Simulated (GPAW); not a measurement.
Runs of GPAW 26.7.0 on SnSe2. Symmetry: P-3m1, No. 164, trigonal system. The conventional cell has a = 3.811 Å, b = 3.811 Å, c = 6.136 Å, α = 90.00°, β = 90.00°, γ = 120.00°. Sn (site symmetry -3m) is surrounded by 6 Se at 2.68 Å. Se (site symmetry 3m) is surrounded by 3 Sn at 2.68 Å. 

```csv
task,level,potentials or basis,spin,cell,k mesh,cutoff (eV),smearing,optimizer,fmax,max steps,band path,band points,grid spacing,mesh quality,gap on the mesh (eV),pressure (GPa),largest force (eV/Å)
relaxation of cell and atoms,revPBE,"the program's PAW data sets (release 1.2.1) made for this functional, pw",off,relaxed,6 × 6 × 3,600,fermi-dirac 0.05 eV,LBFGS,0.02 eV/Å,100,-,-,-,not flagged,0.86,0.0,0.01
band structure,PBE,"GPAW PAW data sets (gpaw-data 1.2.1), fd",off,as given,6 × 6 × 3,-,fermi-dirac 0.05 eV,-,-,-,"GMKGALHA,LM,KH",100,0.2 Å,not flagged,(a),-,0.78
single point,PBE,"GPAW PAW data sets (gpaw-data 1.2.1), pw",off,as given,8 × 8 × 5,600,gaussian 0.015 eV,-,-,-,-,-,-,not flagged,0.82,5.3,0.76
single point,PBE,"GPAW PAW data sets (gpaw-data 1.2.1), pw",off,as given,8 × 8 × 5,600,gaussian 0.011 eV,-,-,-,-,-,-,not flagged,0.82,5.3,0.76
band structure,LDA,"the program's PAW data sets (release 1.2.1) made for this functional, pw","non-collinear, zero start, SOC",as given,4 × 4 × 2,600,fermi-dirac 0.05 eV,-,-,-,"GMKGALHA,LM,KH",100,-,coarse,0.70,-,(b)
```

**Question.** Estimate the missing entries.

**Answer.** (a) 0.78; (b) 0.41.

Caveats: some runs use coarse meshes; spin-orbit coupling is left out, which moves the levels of the heavy elements (some runs); an odd mesh through Γ misses points on the zone boundary, where band edges often lie (some runs); this functional lacks dispersion, which binds the layers, so the pressure and a relaxed spacing across them are unreliable (some runs); the real-space grid changes only in steps as the cell moves (some runs); this functional lacks dispersion, which binds the layers, so the pressure and a relaxed spacing across them are unreliable, and here the layers came unbound (some runs).

A k mesh can miss the band edges, and rows without SOC leave out spin-orbit coupling on Se, Sn.

Wall times with 3 atoms in the input: PBE single point (2 runs), 44 to 46 s each on one thread; PBE band structure, 4.9 min on one thread; revPBE cell relaxation, 5.7 min on one thread; LDA band structure with spin-orbit coupling, 6.6 min on 4 MPI ranks. They ran on various AMD EPYC, Arm Neoverse and Intel Xeon processors. This isn't a like-for-like benchmark. The hosts were shared with other jobs, which can slow a run.
